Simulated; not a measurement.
AlCu3 and its competing phases

Method: DFT PBE, scalar-relativistic, plane waves, PAW. All cells share a 420 eV cutoff and Γ-centred k meshes spaced at most about 0.3 Å⁻¹ (about 0.25 or finer for metals, 2π included). No spin polarisation.

Formation energies are uncorrected and refer to the elements' standard structures at the same level.

Temperature and zero-point effects are left out. For metals, differences of a few meV/atom aren't resolved.

The competitors are the elements and 6 reference phases of this chemical system (from databases or known types: Al2Cu, Al3Cu, Al3Cu2, Al4Cu9, AlCu, AlCu3), relaxed at the same level; other known phases may be missing.

The candidate was reached from: SrEu3 type (Fm-3m).

```cif
data_structure
_symmetry_space_group_name_H-M 'Fm-3m'
_symmetry_Int_Tables_number 225
_cell_length_a 5.8544
_cell_length_b 5.8544
_cell_length_c 5.8544
_cell_angle_alpha 90.000
_cell_angle_beta 90.000
_cell_angle_gamma 90.000
_cell_volume 200.65
loop_
_atom_site_label
_atom_site_type_symbol
_atom_site_symmetry_multiplicity
_atom_site_Wyckoff_symbol
_atom_site_fract_x
_atom_site_fract_y
_atom_site_fract_z
_atom_site_occupancy
Al1 Al 4 a 0.00000 0.00000 0.00000 1
Cu1 Cu 4 b 0.50000 0.00000 0.00000 1
Cu2 Cu 8 c 0.25000 0.75000 0.75000 1
```

**Question.** Is it stable, and against what?

**Answer.** Not the lowest form: another structure of the same formula lies lower. Its formation energy is -0.168 eV/atom. The lowest competing phase at this composition is this:

```
phase    space group             source  share of atoms  ΔE_f (eV/atom)
AlCu3  Pmmn (No. 59)  Materials Project          1.0000          -0.192
```

The candidate lies 24 meV/atom above this phase. The same end was reached from a Materials Project cell. That margin is within the range where metastable phases are often made. Whether it is a true minimum wasn't tested by phonons. It has the BiF3 (D0_3) type.
